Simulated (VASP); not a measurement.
## NaHF2: single point with PBEsol

The system is NaHF2.

```
Na H F
1.0
     2.47705   -2.75639    0.05068
     2.47705    2.75639    0.05068
    -0.44081    0.00000    3.11865
Na H F
1 1 2
Direct
  0.26992 0.73008 0.50000
  0.90301 0.09699 0.00000
  0.10383 0.27266 0.88923
  0.72734 0.89617 0.11077
```

The cell comes from a database or a generator and needn't be the stable form of this composition.

The cell isn't the ideal one: strained and moved within the space group.

```yaml
Program: VASP 6.6.1
Task: single point
Functional: PBEsol
Potentials_or_basis: VASP PAW PBE potentials, release 64 (Na_pv, H, F)
Cutoff: 520 eV
k_mesh: 6 × 6 × 8
Occupations: gaussian, width 0.02 eV
Spin: no spin polarisation
Dipole_correction: no
Further_INCAR_settings: ALGO = Normal; EDIFF = 1e-06; NBANDS = 19
```

```yaml
Pressure: 11.1 GPa
Largest_force: 4.315 eV/Å
Band_gap_on_the_k_mesh: 6.70 eV, indirect (least direct gap 7.13 eV)
```

Forces in eV/Å, atoms in the order of the input:
```
Na   0.000  0.009  0.000
H    0.000  0.459  0.000
F    4.124 -0.234 -1.248
F   -4.124 -0.234  1.248
```

Stress tensor (GPa, compression positive):
```
 29.02   0.00 -10.69
  0.00   0.87   0.00
-10.69   0.00   3.52
```

Levels at points of the mesh, in eV from the valence-band top:
```
           k point  band 9  band 10  band 11  band 12  band 13  band 14
(0.00, 0.00, 0.00)   -0.88    -0.64    -0.43     6.70    13.52    15.79
(0.50, 0.00, 0.00)   -0.74    -0.69    -0.51     9.82    10.24    15.50
(0.50, 0.50, 0.00)   -0.72    -0.43     0.00    11.18    12.31    12.50
(0.00, 0.00, 0.50)   -0.86    -0.63    -0.48    11.01    11.07    14.51
(0.50, 0.00, 0.50)   -0.88    -0.75    -0.37    11.51    12.72    13.84
(0.50, 0.50, 0.50)   -0.74    -0.46    -0.13    11.89    14.47    14.47
```

Run time: 25 s on 1 thread of Intel(R) Xeon(R) Platinum 8488C (Sapphire Rapids), on a shared host, peak memory 0.18 GiB.

Caveat: the PAW data sets were made with another functional, which shifts forces and pressure a little. A k mesh can miss the band edges.
